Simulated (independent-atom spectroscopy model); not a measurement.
**Photoelectron survey of CaAs₃**

Material: CaAs₃, density 4.809 g/cm³ (from a cell in the Crystallography Open Database). Peak areas are calculated for a homogeneous solid (computed cross sections, dipole angular factors, TPP-2M paths, tabulated binding energies of the elements, no chemical shifts). The TPP-2M gap parameter is set to 0, which shortens the paths if the solid is an insulator. Listed are full shells bound by more than 14 eV, with kinetic energy above 150 eV and area above 1 % of the strongest (a doublet is listed only if both partners pass the cuts on binding and kinetic energy, and then whole if its stronger partner passes 1 %); Auger lines and the 2s levels of N, O and F are left out, and shallow levels are bands in real solids.

Conditions: photon energy 1253.6 eV, 60° between source and analyser.

| binding energy (eV) | assignment | relative intensity |
| --- | --- | --- |
| 25.4 | Ca 3p | 7.3 |
| 41.7 | As 3d | 84.4 |
| 44.3 | Ca 3s | 4.6 |
| 141.2 | As 3p3/2 | 100.0 |
| 146.2 | As 3p1/2 | 51.4 |
| 204.7 | As 3s | 45.1 |
| 346.2 | Ca 2p3/2 | 39.0 |
| 349.7 | Ca 2p1/2 | 19.9 |
| 438.4 | Ca 2s | 25.1 |
